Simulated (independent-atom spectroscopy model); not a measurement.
NiH: electron backscattering and penetration

Material: NiH, density 7.974 g/cm³ (from a DFT-relaxed cell). Monte Carlo simulation with 6000 electron tracks, free-atom Dirac elastic cross sections and the Joy-Luo stopping power; no straggling, secondaries or channelling.

Beam tilt 70° from the normal.

| beam (keV) | backscatter coefficient | mean exit energy / beam energy | depth holding 99 % of tracks (nm) | median deposition depth (nm) | radius holding 90 % of exits (nm) |
| --- | --- | --- | --- | --- | --- |
| 10 | 0.56 | 0.81 | 300 | 72 | 180 |
| 15 | 0.58 | 0.81 | 570 | 150 | 360 |
| 30 | 0.58 | 0.82 | 1800 | 480 | 1100 |

Run: 1.0 s of CPU time on 1 thread of Intel(R) Xeon(R) Processor @ 2.60GHz (shared host), peak memory 0.87 GiB.
